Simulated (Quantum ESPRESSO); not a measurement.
TiAu:

```xyz
2
Lattice="3.2540 0.0000 0.0000 0.0000 3.2540 0.0000 0.0000 0.0000 3.2540" Properties=species:S:1:pos:R:3 pbc="T T T"
Au    0.0000    0.0000    0.0000
Ti    1.6270    1.6270    1.6270
```

Measurements of this composition are mostly on another form, of space group No. 51.

| Quantity | Value |
| --- | --- |
| Program | Quantum ESPRESSO 7.5 |
| Task | relaxation of cell and atoms |
| Functional | PBEsol |
| Dispersion | D3 |
| Potentials or basis | GBRV 1.5 PBEsol |
| Cutoff | 612 eV |
| Density cutoff | 4898 eV |
| k mesh | 8 × 8 × 8 |
| Occupations | fermi-dirac, width 0.05 eV |
| Spin | no spin polarisation |

At the start: pressure -7.3 GPa; volume 17.23 Å³/atom.

Question: How do energy, volume and symmetry change on relaxing?

Answer: Over 10 steps the energy falls by 20.8 meV/atom and the volume is 16.35 Å³/atom (-5.1 %); space group Pm-3m (No. 221, to 0.05 Å).

Step by step:
| step | energy change (eV) | largest force (eV/Å) | pressure (GPa) | volume (Å³) |
| --- | --- | --- | --- | --- |
| 1 | 0.0000 | 0.0000 | -7.33 | 34.46 |
| 2 | -0.0165 | 0.0000 | -5.84 | 34.05 |
| 3 | -0.0358 | 0.0000 | -2.94 | 33.34 |
| 4 | -0.0409 | 0.0000 | 1.03 | 32.49 |
| 5 | -0.0410 | 0.0000 | 0.97 | 32.50 |
| 6 | -0.0411 | 0.0000 | 0.84 | 32.53 |
| 7 | -0.0413 | 0.0000 | 0.67 | 32.56 |
| 8 | -0.0415 | 0.0000 | 0.45 | 32.61 |
| 9 | -0.0416 | 0.0000 | 0.22 | 32.66 |
| 10 | -0.0416 | 0.0000 | -0.04 | 32.71 |

Final structure:
```
Au Ti
1.0
     3.19808    0.00000    0.00000
     0.00000    3.19808    0.00000
     0.00000    0.00000    3.19808
Au Ti
1 1
Cartesian
  0.0000 0.0000 0.0000
  1.5990 1.5990 1.5990
```

Caveat: pairwise dispersion overbinds metals, which lowers pressure and volume.

Time and hardware: the PBEsol+D3 cell relaxation behind this (2 atoms in its input) took 4.8 min on 2 MPI ranks of Intel Xeon at 2.5 GHz (Skylake/Cascade Lake). The host was shared with other jobs.
